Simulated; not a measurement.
A 6-atom cell of KCuSe started from a crystallographic database was relaxed with 3 functionals, cell and atoms free, the symmetry of the start kept (meshes: PBE 6×6×4, r2SCAN 6×6×2, PBEsol 6×6×2). No spin polarisation and no zero-point or thermal motion.

The PBE result:
```
K Cu Se
1.0
     4.19698    0.00000    0.00000
    -2.09849    3.63469    0.00000
     0.00000    0.00000    9.84318
K Cu Se
2 2 2
Direct
  0.00000 0.00000 0.00000
  0.00000 0.00000 0.50000
  0.33333 0.66667 0.75000
  0.66667 0.33333 0.25000
  0.33333 0.66667 0.25000
  0.66667 0.33333 0.75000
```

The symmetry is P6_3/mmc (No. 194, hexagonal); conventional cell a = 4.197 Å, c = 9.843 Å, 25.03 Å³ an atom. Around K lie 6 Se at 3.45 Å and 6 Cu at 3.45 Å; around Cu lie 3 Se at 2.42 Å and 6 K at 3.45 Å; around Se lie 3 Cu at 2.42 Å and 6 K at 3.45 Å.

Question: Order the functionals by the relaxed volume, smallest first.
A. PBEsol
B. PBE
C. r2SCAN

Answer: A (23.53 Å³/atom), C (24.05 Å³/atom), B (25.03 Å³/atom).

Question: What lattice does PBEsol give?

Answer: a = 4.116 Å, c = 9.620 Å; the volume differs by -6.0 % from PBE's. Around K lie 6 Cu at 3.38 Å and 6 Se at 3.38 Å; around Cu lie 3 Se at 2.38 Å and 6 K at 3.38 Å; around Se lie 3 Cu at 2.38 Å and 6 K at 3.38 Å.

Question: How does the cell change with r2SCAN?

Answer: a = 4.156 Å, c = 9.647 Å; the volume differs by -3.9 % from PBE's. Around K lie 6 Se at 3.40 Å and 6 Cu at 3.40 Å; around Cu lie 3 Se at 2.40 Å and 6 K at 3.40 Å; around Se lie 3 Cu at 2.40 Å and 6 K at 3.40 Å.

Question: Held at the r2SCAN cell, what mean stress does PBE find, and does its sign point to its own minimum?

Answer: Yes. PBE +1.53 GPa, and its relaxed volume is +4.1 % from r2SCAN's. Compression counts positive, so a positive stress asks for a larger cell.

Wall time of the runs with 6 atoms in the input: PBEsol relaxation, 16 s; PBE relaxation, 20 s; PBE band structure, 20 s; r2SCAN relaxation, 27 s. They ran on 2 threads of AMD EPYC 7R13 (Zen 3). Launch command: `dft run input.yaml --threads 2 --pin off --max-ram 29491MiB --backend cpu --events-out ev --progress --plain --runs-dir out`. The times give a sense of scale, and aren't a controlled comparison. The hosts were shared with other jobs. The program was a development build.
